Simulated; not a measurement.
Theory: DFT PBE, scalar-relativistic, plane waves, PAW, and for the lanthanide a 4f-in-core norm-conserving potential. Settings: cutoff 630 eV, Γ-centred meshes spaced at most about 0.3 Å⁻¹, and about 0.25 Å⁻¹ or finer for metals (2π included), Gaussian smearing. No spin polarisation.

All energies are static (0 K, no zero-point motion).

Question: Which of these relaxed structures of DyCu is the lowest in energy?
A.

```
CELL_PARAMETERS angstrom
3.79590 0.00000 0.00000
-1.89795 3.28735 0.00000
0.00000 0.00000 3.72986
ATOMIC_POSITIONS crystal
Dy 0.00000 0.00000 0.50000
Cu 0.66667 0.33333 0.00000
```

B.

```
CELL_PARAMETERS angstrom
3.46217 0.00000 0.00000
0.00000 3.46217 0.00000
0.00000 0.00000 3.46217
ATOMIC_POSITIONS crystal
Dy 0.50000 0.50000 0.50000
Cu 0.00000 0.00000 0.00000
```

C.

```
CELL_PARAMETERS angstrom
4.69350 0.00000 0.00000
-2.34675 4.06469 0.00000
0.00000 0.00000 4.72172
ATOMIC_POSITIONS crystal
Dy 0.33333 0.66667 0.25000
Dy 0.66667 0.33333 0.75000
Cu 0.00000 0.00000 0.50000
Cu 0.00000 0.00000 0.00000
```

Answer: B. The next of these, C, lies 175 meV/atom higher. Forms: B caesium chloride type, Pm-3m; C P6_3/mmc; A tungsten carbide type, P-6m2. Counting all near atoms (those within 1.25 times the shortest distance at each site; a plus sign parts nearer from farther groups): B has Dy 8+6, Cu 8+6; C has Dy 6+6, Cu 2; A has Dy 6, Cu 6. Origin: A and C, invented; B, reached from a cell as deposited in COD, among other starts.

Cells relaxed within their symmetry can be saddle points. Some types were kept out of the candidates beforehand, so the set may lack a known form.

The lanthanide is trivalent by construction, without f bands, f moments or other valences.
